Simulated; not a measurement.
# SrMn2As2 (P-3m1): a series of runs

One crystal, SrMn2As2, is run at these levels: revPBE+D3(BJ), revPBE+D4, BLYP+D3(BJ); tasks: relaxation of cell and atoms.

Program: an electronic-structure code. These are calculated values, not measurements. Logs are shortened: lines on timing, memory, paths and dates and some standing lists are left out, and cuts for length are marked.

### 1 Starting point

It takes space group P-3m1 (No. 164, trigonal). Conventional cell: a = 4.076 Å, b = 4.076 Å, c = 7.351 Å, α = 90.00°, β = 90.00°, γ = 120.00°. Sr (site symmetry -3m) is surrounded by 6 As at 3.14 Å. As (site symmetry 3m) is surrounded by 4 Mn at 2.43 to 2.48 Å. Mn (site symmetry 3m) has 4 As at 2.43 to 2.48 Å as nearest neighbours.

The cell is a database's computed one.

### 2 Relaxation of cell and atoms, revPBE+D3(BJ), collinear spin, ferromagnetic start

File input.yaml:

```yaml
crystal:
  lattice:
    - [4.0763099881, 0.0, 0.0]
    - [-2.0381549941, 3.5301880034, 0.0]
    - [0.0, 0.0, 7.351467]
  atoms:
    - { symbol: Sr, position: [0.0, 0.0, 0.0] }
    - { symbol: As, position: [0.3333333333, 0.6666666667, 0.282043] }
    - { symbol: As, position: [0.6666666667, 0.3333333333, 0.717957] }
    - { symbol: Mn, position: [0.3333333333, 0.6666666667, 0.612317], spin: 4.0 }
    - { symbol: Mn, position: [0.6666666667, 0.3333333333, 0.387683], spin: 4.0 }
hamiltonian:
  xc: revpbe
  pseudopotentials: { kind: paw }
  dispersion: d3bj
magnetization:
  spin_polarized: true
kpoints:
  mp_grid: { grid: [8, 8, 4] }
scf:
  occupations: { method: fermi_dirac, width: 0.05 }
output:
  forces: true
  stress: true
relax:
  f_tol: 0.01
  max_steps: 40
  cell: { stress_tol: 0.05 }
```

Potentials or basis: built-in PAW.

Launch:

```sh
> dft run input.yaml --threads 2 --pin off --max-ram 5632MiB --backend cpu --events-out ev --progress --plain --runs-dir out
```

The program printed:

```text
Warning: RAYON_NUM_THREADS=2 ignored (pool sized by the plan → 2); use --threads N
Engine: dft, x86_64-unknown-linux-gnu
Pseudopotentials: kind: paw
Pseudopotential: Sr, paw, valence charge 10, recommended cutoff 420 eV (normal), Sr.paw
Pseudopotential: As, paw, valence charge 15, recommended cutoff 420 eV (normal), As.paw
Pseudopotential: Mn, paw, valence charge 15, recommended cutoff 420 eV (normal), Mn.paw
Functional definition: revPBE
  parameter kappa = 1.245
  parameter beta = 0.06672455060314922
  exchange = pbe_x(kappa = kappa, mu = beta*pi^2/3)
  correlation = pbe_c(beta = beta)
Crystal: 5 atoms, lattice volume = 105.789 Å³
Basis set: ecut = 420 eV, 2053 PW (Γ), exchange–correlation on 60×60×100 points (8 copies of the dense FFT grid, shifted against one another)
Bands: 47, of which v1, the nominal top of the filled ones, is band 35 counted from 1 (34 counted from 0)
Symmetry: 12 space group operations
Space group: P-3m1 (ITA 164), of the structure as read, at distance tolerance 4.7e-5 Å
Magnetic group: BNS 164.85 (UNI 1315), of the structure as read, at distance tolerance 4.7e-5 Å
k-points: 35 of 256
Non-local potential: Sr, projectors of the file, l = 0: 3, l = 1: 2, l = 2: 2
Non-local potential: As, projectors of the file, l = 0: 2, l = 1: 2, l = 2: 3, l = 3: 1
Non-local potential: Mn, projectors of the file, l = 0: 3, l = 1: 2, l = 2: 3, l = 3: 1
PAW form: soft (Blöchl's): semilocal exchange-correlation on the pseudo side does not see the compensation charge
PAW frozen core: Sr, regenerated for the run's functional, and the local potential with it (the file was generated under x = pbe(κ = 0.804, μ = 0.2195149727645171), c = pbe(β = 0.06672455060314922))
PAW frozen core: As, regenerated for the run's functional, and the local potential with it (the file was generated under x = pbe(κ = 0.804, μ = 0.2195149727645171), c = pbe(β = 0.06672455060314922))
PAW frozen core: Mn, regenerated for the run's functional, and the local potential with it (the file was generated under x = pbe(κ = 0.804, μ = 0.2195149727645171), c = pbe(β = 0.06672455060314922))
PAW one-centre angular grid: Sr, 110 points (default); XC on 64 Gauss nodes
PAW one-centre angular grid: As, 590 points (default); XC on 64 Gauss nodes
PAW one-centre angular grid: Mn, 590 points (default); XC on 64 Gauss nodes
Initial density: superposition of atomic densities (chi_scale 0.1, normalization cell, long waves kept (reshape's long-wave potential 0.12 eV rms))
Starting moments: Σ|m| = 8 μB on 2 of 5 sites
Initial wavefunctions: pseudopotential atomic-orbital guess
Functional: x = revpbe(κ = 1.245, μ = 0.2195149727645171), c = pbe(β = 0.06672455060314922)
SCF iter   1: F=—  HF=-21079.123237 eV  |F-HF|=—  |Δ(HF+E_count)|=         —  Δρ=2.45e-2 (↑2.45e-2 ↓2.12e-2)  dr2=5.60e0  dr2_m=4.11e-2  M=7.514 μB ∫|m|=8.023 μB  β_m=0.30  ethr=3.10e-3  ⟨swp⟩=7.6  Hψ=14610  notcnv=0  defer=10
Mixer restart at iter 1: flushing history
preconditioner: auto → Kerker (q_TF=auto, 2.547 Å⁻¹)  [metal: Δε(μ)=0.032 eV  Ē_g=9.749 eV  σ=0.050 eV  W_gap=0.16  n_scr=34 (ndim 8)  ℏωp=20.4 eV  f_vac=0.000  D(μ)=5.73/eV (n_scr^D=54)]
spin=Collinear: Kerker preconditioning applied to the charge; magnetization (m = ρ↑ − ρ↓) channel mixes plain (no charge-response kernel on spin).
[... 90 lines left out ...]
eigensolver tolerance schedule: the retry pair's looser diagonalisation over-reported the residual by 281.61 of it (diagonalisation noise at 1.76 of the residual, at the tolerance the schedule requests for it); recorded, not acted on — ethr = c·dr2/N_el stays at c = 1.0e-1
preconditioner: auto → Kerker (q_TF=auto, 2.007 Å⁻¹)  [metal: Δε(μ)=0.006 eV  Ē_g=9.818 eV  σ=0.050 eV  W_gap=0.03  n_scr=10 (ndim 8)  ℏωp=21.1 eV  f_vac=0.000  D(μ)=3.33/eV (n_scr^D=22)]
spin=Collinear: Kerker preconditioning applied to the charge; magnetization (m = ρ↑ − ρ↓) channel mixes plain (no charge-response kernel on spin).
SCF iter   2: F=—  HF=-21079.465508 eV  |F-HF|=—  |Δ(HF+E_count)|=   6.06e-6  Δρ=2.88e-5 (↑1.77e-5 ↓2.88e-5)  dr2=1.31e-6  dr2_m=1.81e-7  M=5.178 μB ∫|m|=5.817 μB  β_m=0.55  ethr=2.48e-8  ⟨swp⟩=3.0  Hψ=6088  notcnv=0
SCF iter   3: F=—  HF=-21079.465509 eV  |F-HF|=—  |Δ(HF+E_count)|=   1.57e-6  Δρ=9.54e-6 (↑7.32e-6 ↓9.54e-6)  dr2=3.06e-8  dr2_m=3.31e-8  M=5.177 μB ∫|m|=5.816 μB  β_m=0.55  ethr=1.87e-9  ⟨swp⟩=2.0  Hψ=5636  notcnv=0
SCF iter   4: F=—  HF=-21079.465511 eV  |F-HF|=—  |Δ(HF+E_count)|=   1.39e-6  Δρ=1.23e-5 (↑4.08e-6 ↓1.23e-5)  dr2=3.84e-7  dr2_m=2.29e-8  M=5.177 μB ∫|m|=5.816 μB  β_m=0.55  ethr=4.37e-11  ⟨swp⟩=2.0  Hψ=5705  notcnv=0
SCF iter   5: F=—  HF=-21079.465512 eV  |F-HF|=—  |Δ(HF+E_count)|=   1.73e-6  Δρ=1.12e-5 (↑1.10e-5 ↓1.12e-5)  dr2=2.28e-7  dr2_m=9.47e-8  M=5.177 μB ∫|m|=5.816 μB  β_m=0.77  ethr=4.37e-11  ⟨swp⟩=3.1  Hψ=6351  notcnv=0
SCF iter   6: F=—  HF=-21079.465513 eV  |F-HF|=—  |Δ(HF+E_count)|=   4.57e-7  Δρ=7.45e-6 (↑3.54e-6 ↓7.45e-6)  dr2=2.53e-7  dr2_m=4.18e-9  M=5.177 μB ∫|m|=5.816 μB  β_m=0.69  ethr=4.37e-11  ⟨swp⟩=2.0  Hψ=5487  notcnv=0
SCF iter   7: F=—  HF=-21079.465513 eV  |F-HF|=—  |Δ(HF+E_count)|=   2.67e-7  Δρ=1.89e-6 (↑1.89e-6 ↓1.82e-6)  dr2=2.56e-8  dr2_m=3.65e-11  M=5.177 μB ∫|m|=5.816 μB  β_m=0.78  ethr=4.37e-11  ⟨swp⟩=2.9  Hψ=6139  notcnv=0
SCF iter   8: F=—  HF=-21079.465513 eV  |F-HF|=—  |Δ(HF+E_count)|=   6.44e-9  Δρ=1.19e-6 (↑1.19e-6 ↓8.86e-7)  dr2=6.26e-9  dr2_m=2.82e-11  M=5.177 μB ∫|m|=5.816 μB  β_m=0.89  ethr=3.65e-11  ⟨swp⟩=1.8  Hψ=3631  notcnv=0
SCF iter   9: F=—  HF=-21079.465513 eV  |F-HF|=—  |Δ(HF+E_count)|=   7.12e-9  Δρ=2.52e-7 (↑2.52e-7 ↓2.51e-7)  dr2=3.83e-10  dr2_m=7.77e-13  M=5.176 μB ∫|m|=5.816 μB  β_m=0.95  ethr=8.94e-12  ⟨swp⟩=2.0  Hψ=4096  notcnv=0
SCF iter  10: F=—  HF=-21079.465513 eV  |F-HF|=—  |Δ(HF+E_count)|=  7.42e-10  Δρ=4.25e-8 (↑3.10e-8 ↓4.25e-8)  dr2=8.44e-12  dr2_m=8.14e-14  M=5.176 μB ∫|m|=5.815 μB  β_m=0.97  ethr=1.00e-12  ⟨swp⟩=2.0  Hψ=4162  notcnv=0
SCF iter  11: F=-21079.465513 eV  HF=-21079.465513 eV  |F-HF|=4.00e-11  |Δ(HF+E_count)|=  1.09e-11  Δρ=8.01e-8 (↑7.10e-8 ↓8.01e-8)  dr2=3.65e-11  dr2_m=4.91e-14  M=5.176 μB ∫|m|=5.815 μB  ethr=1.00e-12  ⟨swp⟩=3.4  Hψ=10216  notcnv=0
SCF 6 converged in 11 iterations: F = -21079.465513 eV  dr2 = 3.65e-11
relax step   6: F+E_penalty+E_count = -21079.46551307 eV  Δ(F+E_penalty+E_count) = +1.361e-3 eV  max|allowed force component| = 3.614e-3 eV/Å  Δτ_max = 0.0000 Å  P = -0.002 GPa  Ω = 98.645 Å³  stress off target by 3.48e-3 GPa  SCF on the basis re-selected at this cell (its energy is not comparable with the rows above)  (11 SCF iters)
basis re-selected at this cell: Δ(F+E_penalty+E_count) = +1.361e-3 eV, ΔP = -0.001 GPa vs the last step (what re-selecting the basis moved, of the pressure what is left beyond the Pulay correction that the steps carried, after the strain that the cell walked since its last selection, with what the two solves' SCF thresholds leave and, on support functions, any second-order correction that the steps lacked; it is no measure of the basis error at this ecutwfc). The dense FFT grid was sized anew with the basis: this SCF ran on 27×27×50 points, the steps before it on 30×30×50, so part of this shift can come from that change (see relax.cell in the input reference). This SCF's stress stands 3.48e-3 GPa from its target on what of the cell is left free (relax.cell.stress_tol is 5.00e-2 GPa) and its largest allowed force component is 3.61e-3 eV/Å (relax.f_tol is 1.00e-2 eV/Å): within both
WARN: an SCF from antiferromagnetic starting moments (0.00, 0.00, 0.00, -4.00, 4.00 Bohr magnetons, atom by atom) was not made, by what the run has read of turns of its moments that order reads lower: the deck asks for what bars it, or types moments that do (magnetization.spin_polarized, in the input reference, names some of the keys), or the run goes by scf.lower_state_search: light, the default, which as a rule tries one only behind a close that has lost an order of both signs, or on which an open d or half-filled 4f shell of a PAW file has lost a moment that was set nearer to Hund's than to what is left; or, under a Hubbard U, one that names an f shell that the input leaves bare beside given moments, or a larger moment for a shell of low spin that is given one. standard, with a start from the atoms, tries one behind each close (in a relaxation, ahead of its steps or at their end). To set out from that order, type those moments (crystal.atoms[].spin; where shells were raised to Hund's moment, beside crystal.symmetry.detect: false) under scf.lower_state_search: light. The bands of the close that named these starting moments, or of the one ahead of a search that led to it (under cold or Methfessel-Paxton smearing those of the Gaussian ahead of it) read a cost of -107.07 meV for the turn to them, carried on from a small turn (-107.07 by the pairs of d shells alone)
SCF converged after 11 iterations
Magnetization: 5.1765 μB (37.5882 up, 32.4118 down)
Absolute magnetization: 5.8098 μB (∫|ρ↑−ρ↓|, with the PAW one-centre terms)
Spin contamination: 0.2051 ħ² per cell (⟨S²⟩ above its minimum at these occupations)
Per-site moments (μB) at R_I (Å): [(-0.0008782481240560484, 1.2628585582298644), (-0.09217149120862352, 0.9856620472197841), (-0.09217149120862339, 0.9856620472197847), (2.486795344979843, 0.9856620472197841), (2.486795344979844, 0.9856620472197847)]
Free energy (F): -21079.465513 eV
Harris-Foulkes:  -21079.465513 eV  (|F-HF|=4.00e-11)
Internal energy: -21079.437250 eV  (E = F + TS)
E sigma→0 (E₀):  -21079.451381 eV
Entropy (-TS):   -0.028263 eV (-5.653 meV/atom)
Fermi energy:    11.947752 eV
--- Per-component energies (eV) ---
  E_band       = -1028.130313
  E_kinetic    = 1068.927787
  E_local      = -9775.748707  (includes V_loc(G=0)·N_el)
  E_nonlocal   = -653.353844
  E_hartree    = 4563.047161
  E_xc         = -562.132602
  E_vxc        = -614.774236  (∫ρ·V_xc dr)
  E_paw        = -8989.628547  (= ΣΔE_a)
  E_vpaw       = -179.276177  (= ΣTr[D̂ρ^β])
  E_aug_tail   = -0.000005  (compensation charges beyond the density's cutoff)
  E_ewald      = -6726.717165
  E_disp       = -3.375650  (pairwise vdW)
  E_core_change = -0.455679  (= ΣΔE_core)
  E_smearing   = -0.028263  (= −TS)
  E_closure    = 0.000000  (closes the sum)
  Σ components = -21079.465513   (vs F -21079.465513, Δ=0.00e0)
--- Forces (eV/Å), atoms counted from 1 ---
  atom   1  Sr     0.00000000    -0.00000000     0.00000000
  atom   2  As     0.00000000     0.00000000     0.00189493
  atom   3  As    -0.00000000    -0.00000000    -0.00189493
  atom   4  Mn     0.00000000     0.00000000     0.00361370
  atom   5  Mn    -0.00000000    -0.00000000    -0.00361370
  max |Σ_I F_I| component: 9.25e-18 eV/Å
--- Stress (GPa, compression-positive) ---
       -0.003482       0.000000      -0.000000
        0.000000      -0.003482      -0.000000
       -0.000000      -0.000000       0.000048
  P = ⅓ Tr σ = -0.0023 GPa (-0.023 kbar)
--- Relaxed structure (5 steps of the walk, 5 accepted, 1 SCFs on fresh bases) ---
  F+E_penalty+E_count = -21079.46551307 eV   max|allowed force component| = 3.614e-3 eV/Å   (the final SCF, on the basis selected at the relaxed cell)
  cell:  # Å, volume = 98.6447 Å³
    - [3.9671716099690753, 2.809463553460226e-11, -4.6705276823461e-18]
    - [-1.9835858050088682, 3.435671395391583, 2.335263841279955e-18]
    - [-8.42311557010234e-18, 1.6297367928646648e-28, 7.237378199134799]
  atoms:
    - { symbol: Sr, position: [7.097962940862256e-35, -1.1593153475266605e-35, 1.1798485091321276e-19] }
    - { symbol: As, position: [0.33333333333333326, 0.6666666666666666, 0.2806781756817918] }
    - { symbol: As, position: [0.6666666666666665, 0.3333333333333333, 0.719321824318208] }
    - { symbol: Mn, position: [0.33333333333333326, 0.6666666666666666, 0.610836927247586] }
    - { symbol: Mn, position: [0.6666666666666665, 0.3333333333333333, 0.3891630727524137] }
```

Run time: 19 s. Hardware: 2 threads of AMD EPYC 9R45 (Zen 5), shared host; peak memory 0.67 GiB.

What came out:

```yaml
Free_energy: -21079.4655 eV
Relaxed_volume: 19.73 Å³/atom
Relaxed_cell: a = 3.967 Å, b = 3.967 Å, c = 7.237 Å, α = 90.00°, β = 90.00°, γ = 120.00°
Space_group_after_relaxing_to_0.05_Å: P-3m1 (No. 164)
Energy_gained_by_relaxing: 18.5 meV/atom
Ionic_steps: 6
Pressure_after_relaxing: 0.0 GPa
Largest_force_after_relaxing: 0.004 eV/Å
Net_moment: 5.18 μB per cell
Absolute_moment: 5.81 μB per cell
Site_moments: Sr -0.00; As -0.09; Mn +2.49 μB
```

Forces on the atoms (eV/Å):
```
Sr   0.000  0.000  0.000
As   0.000  0.000  0.002
As   0.000  0.000 -0.002
Mn   0.000  0.000  0.004
Mn   0.000  0.000 -0.004
```

The path:
```
step  energy change (eV)  largest force (eV/Å)  volume (Å³)
   1              0.0000                0.0315       105.79
   2             -0.0721                0.3912        99.84
   3             -0.0808                0.2766        96.93
   4             -0.0935                0.0224        98.82
   5             -0.0936                0.0038        98.64
   6             -0.0923                0.0036        98.64
```

Final structure:
```xyz
5
Lattice="3.9672 0.0000 0.0000 -1.9836 3.4357 0.0000 0.0000 0.0000 7.2374" Properties=species:S:1:pos:R:3 pbc="T T T"
Sr    0.0000    0.0000    0.0000
As    0.0000    2.2904    2.0314
As    1.9836    1.1452    5.2060
Mn    0.0000    2.2904    4.4209
Mn    1.9836    1.1452    2.8165
```

Caveat: the magnetic or orbital state may not be the lowest; the plane-wave basis is chosen anew once the cell has moved, so the energies of steps on either side of that aren't comparable; only a ferromagnetic start was run, and an antiferromagnetic order may lie lower in energy; the PAW data sets come from PBE, with cores solved anew for the run's functional, which leaves a small shift of forces and pressure.

### 3 Relaxation of cell and atoms, revPBE+D4, collinear spin, ferromagnetic start

input.yaml: that of step 2 with these lines changed.

```diff
@@ -14,3 +14,3 @@
   pseudopotentials: { kind: paw }
-  dispersion: d3bj
+  dispersion: d4
 magnetization:
@@ -24,2 +24,6 @@
   stress: true
+  write_density: true
+  write_potential: true
+  elf: true
+  volumetric_format: npy
 relax:
```

Potentials or basis: built-in PAW.

Launch:

```sh
> dft run input.yaml --threads 2 --pin off --max-ram 5632MiB --backend cpu --events-out ev --progress --plain --runs-dir out
```

Wall time 28 s (2 threads of AMD EPYC 9R45 (Zen 5), shared host); peak memory 0.68 GiB.

Results (log left out):

```
Free energy                            : -21078.7078 eV
Relaxed volume                         : 20.15 Å³/atom
Relaxed cell                           : a = 3.990 Å, b = 3.990 Å, c = 7.308 Å, α = 90.00°, β = 90.00°, γ = 120.00°
Space group after relaxing (to 0.05 Å) : P-3m1 (No. 164)
Energy gained by relaxing              : 8.9 meV/atom
Ionic steps                            : 7
Pressure after relaxing                : 0.0 GPa
Band gap on the k mesh                 : none (metal or under the smearing width)
Net moment                             : 5.33 μB per cell
Absolute moment                        : 5.97 μB per cell
Site moments                           : Sr +0.00; As -0.09; Mn +2.55 μB
```

The path:
```tsv
step	energy change (eV)	largest force (eV/Å)	volume (Å³)
1	0.0000	0.0293	105.79
2	-0.0339	0.2408	102.00
3	-0.0375	0.1894	99.31
4	-0.0454	0.0199	100.95
5	-0.0455	0.0215	100.77
6	-0.0455	0.0003	100.77
7	-0.0446	0.0003	100.77
```

Final structure:
```xyz
5
Lattice="3.9903 0.0000 0.0000 -1.9951 3.4557 0.0000 0.0000 0.0000 7.3079" Properties=species:S:1:pos:R:3 pbc="T T T"
Sr    0.0000    0.0000    0.0000
As    0.0000    2.3038    2.0597
As    1.9951    1.1519    5.2483
Mn    0.0000    2.3038    4.4611
Mn    1.9951    1.1519    2.8468
```

Levels at points of the mesh, in eV from the Fermi level:
Spin up:
```csv
k point,band 34,band 35,band 36,band 37,band 38,band 39,band 40,band 41,band 42,band 43
"(0.00, 0.00, 0.00)",-1.07,-1.07,0.95,0.95,1.39,1.76,2.29,2.29,3.02,3.89
"(0.00, 0.00, -0.50)",-1.12,-1.12,-0.07,1.24,1.24,1.58,1.58,3.23,3.50,3.89
"(0.00, -0.50, 0.00)",-1.65,-1.25,-1.07,-0.93,-0.92,-0.34,1.10,2.66,4.28,4.56
"(0.00, -0.50, -0.50)",-1.82,-1.20,-1.13,-1.09,-0.78,0.48,1.55,1.87,3.61,4.03
```
Spin down:
```tsv
k point	band 28	band 29	band 30	band 31	band 32	band 33	band 34	band 35	band 36	band 37
(0.00, 0.00, 0.00)	-2.49	-2.39	-2.39	-0.25	-0.25	1.11	1.19	1.19	1.67	2.48
(0.00, 0.00, -0.50)	-2.65	-2.21	-2.21	-0.11	-0.11	1.03	1.03	1.16	1.23	2.12
(0.00, -0.50, 0.00)	-2.61	-2.54	-2.07	-0.74	-0.41	0.00	0.73	0.80	1.12	1.39
(0.00, -0.50, -0.50)	-2.59	-2.34	-2.29	-0.47	-0.38	-0.13	0.40	1.03	1.20	1.41
```

Caveat: the magnetic or orbital state may not be the lowest; the plane-wave basis is chosen anew once the cell has moved, so the energies of steps on either side of that aren't comparable; only a ferromagnetic start was run, and an antiferromagnetic order may lie lower in energy; pairwise dispersion overbinds metals, which lowers pressure and volume; the PAW data sets come from PBE, with cores solved anew for the run's functional, which leaves a small shift of forces and pressure.

### 4 Relaxation of cell and atoms, BLYP+D3(BJ), collinear spin, ferromagnetic start

input.yaml: that of step 3 with these lines changed.

```diff
@@ -12,5 +12,5 @@
 hamiltonian:
-  xc: revpbe
+  xc: blyp
   pseudopotentials: { kind: paw }
-  dispersion: d4
+  dispersion: d3bj
 magnetization:
@@ -24,6 +24,2 @@
   stress: true
-  write_density: true
-  write_potential: true
-  elf: true
-  volumetric_format: npy
 relax:
```

Launch:

```sh
> dft run input.yaml --threads 2 --pin off --max-ram 5632MiB --backend cpu --events-out ev --progress --plain --runs-dir out
```

Run time: 19 s. Hardware: 2 threads of AMD EPYC 9R45 (Zen 5), shared host; peak memory 0.69 GiB.

It converged, with:

```yaml
Free_energy: -21108.7437 eV
Relaxed_volume: 19.82 Å³/atom
Relaxed_cell: a = 3.978 Å, b = 3.978 Å, c = 7.233 Å, α = 90.00°, β = 90.00°, γ = 120.00°
Space_group_after_relaxing_to_0.05_Å: P-3m1 (No. 164)
Energy_gained_by_relaxing: 16.5 meV/atom
Ionic_steps: 5
Pressure_after_relaxing: 0.0 GPa
Largest_force_after_relaxing: 0.005 eV/Å
Net_moment: 4.94 μB per cell
Absolute_moment: 5.50 μB per cell
Site_moments: Sr +0.00; As -0.08; Mn +2.37 μB
```

Forces in eV/Å, atoms in the order of the input:
```
Sr   0.000  0.000  0.000
As   0.000  0.000  0.003
As   0.000  0.000 -0.003
Mn   0.000  0.000 -0.005
Mn   0.000  0.000  0.005
```

Step by step:
| step | energy change (eV) | largest force (eV/Å) | volume (Å³) |
| --- | --- | --- | --- |
| 1 | 0.0000 | 0.0499 | 105.79 |
| 2 | -0.0690 | 0.3591 | 99.59 |
| 3 | -0.0825 | 0.1092 | 98.83 |
| 4 | -0.0836 | 0.0054 | 99.11 |
| 5 | -0.0826 | 0.0053 | 99.11 |

Final structure:
```xyz
5
Lattice="3.9778 0.0000 0.0000 -1.9889 3.4449 0.0000 0.0000 0.0000 7.2329" Properties=species:S:1:pos:R:3 pbc="T T T"
Sr    0.0000    0.0000    0.0000
As    0.0000    2.2966    2.0267
As    1.9889    1.1483    5.2061
Mn    0.0000    2.2966    4.4179
Mn    1.9889    1.1483    2.8149
```

Caveat: the magnetic or orbital state may not be the lowest; the plane-wave basis is chosen anew once the cell has moved, so the energies of steps on either side of that aren't comparable; only a ferromagnetic start was run, and an antiferromagnetic order may lie lower in energy; the PAW data sets come from PBE, with cores solved anew for the run's functional, which leaves a small shift of forces and pressure.
